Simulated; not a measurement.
The system is VS2.

```
V S
1.0
     3.26967    0.00000    0.00000
    -1.63483    2.83161    0.00000
     0.00000    0.00000    5.93307
V S
1 2
Direct
  0.00000 0.00000 0.00000
  0.33333 0.66667 0.23938
  0.66667 0.33333 0.76062
```

The cell is a database's computed one.

```yaml
Program: an electronic-structure code
Task: relaxation of cell and atoms
Functional: PBE
Dispersion: D3(BJ)
Potentials_or_basis: all-electron LAPW, scalar-relativistic
Basis_error_allowed: 0.002 eV/atom
k_mesh: 9 × 9 × 5
Occupations: fermi-dirac, width 0.05 eV
Spin: collinear spin, ferromagnetic start
Starting_moments: "[2.0, 0.0, 0.0] μB"
```

At the start: volume 18.31 Å³/atom.

Task: How do energy, volume and symmetry change on relaxing?

Result: Over 6 steps the energy falls by 40.4 meV/atom and the volume is 15.98 Å³/atom (-12.7 %); space group P-3m1 (No. 164, to 0.05 Å); moment 0.00 μB per cell.

Step by step:
```csv
step,energy change (eV),largest force (eV/Å),volume (Å³)
1,0.0000,0.1667,54.93
2,-0.0909,0.6329,47.62
3,-0.1179,0.1886,48.39
4,-0.1211,0.0089,48.04
5,-0.1211,0.0009,47.95
6,-0.1211,0.0008,47.95
```

Final structure:
```yaml
crystal:
  lattice:
    - [3.13916, 0.00000, 0.00000]
    - [-1.56958, 2.71859, 0.00000]
    - [0.00000, 0.00000, 5.61828]
  atoms:
    - { symbol: V, position: [0.00000, 0.00000, 0.00000] }
    - { symbol: S, position: [0.33333, 0.66667, 0.26115] }
    - { symbol: S, position: [0.66667, 0.33333, 0.73885] }
```

Caveat: the starting moments weren't kept.

The PBE+D3(BJ) cell relaxation behind this (3 atoms in its input) took 44 s (wall time) on 4 threads of Intel Xeon Platinum 8259CL (Skylake/Cascade Lake), with a peak memory of 0.6 GiB. Launch command: `dft run input.yaml --threads 4 --pin off --max-ram 12288MiB --backend cpu --events-out ev --progress --plain --runs-dir out`. The host was shared, so the time is rough. The program was a development build.
